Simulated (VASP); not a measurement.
NaHO, 3 atoms in the cell. The structure is trigonal, space group R3m (No. 160). Conventional cell: a = 3.811 Å, b = 3.811 Å, c = 7.622 Å, α = 90.00°, β = 90.00°, γ = 120.00°. Na (site symmetry 3m) has 3 H at 2.30 Å and 3 O at 2.44 Å as nearest neighbours. H (site symmetry 3m) is surrounded by 1 O at 0.82 Å. O (site symmetry 3m) has 1 H at 0.82 Å as nearest neighbours. The cell comes from a database or a generator and needn't be the stable form of this composition. The cell isn't the ideal one: all H atoms moved +0.150 Å, as atom 2 towards its neighbour atom 3 (O) at 0.971 Å.

```yaml
Program: VASP 6.6.1
Task: single point
Functional: PBE
Potentials_or_basis: VASP PAW PBE potentials, release 64 (Na_pv, H, O)
Cutoff: 520 eV
k_mesh: 9 × 9 × 9
Occupations: gaussian, width 0.05 eV
Spin: no spin polarisation
Dipole_correction: no
Further_INCAR_settings: ALGO = Fast; EDIFF = 1e-06; NBANDS = 14
```

Potentials or basis: VASP PAW PBE potentials, release 64 (Na_pv, H, O).

Run with:

```sh
$ cat potpaw_PBE.64/Na_pv/POTCAR potpaw_PBE.64/H/POTCAR potpaw_PBE.64/O/POTCAR > POTCAR
$ mpirun -np 1 vasp_std > vasp.out
```

Hardware: 1 thread of AMD EPYC 7R13 Processor (Zen 3), with other jobs on the host.

Problem. How long does it take, and how much memory?

Solution. Run time: 52 s on 1 thread of AMD EPYC 7R13 Processor (Zen 3) (shared host), peak memory 0.14 GiB. Counts: scf iterations 15, k points 85.
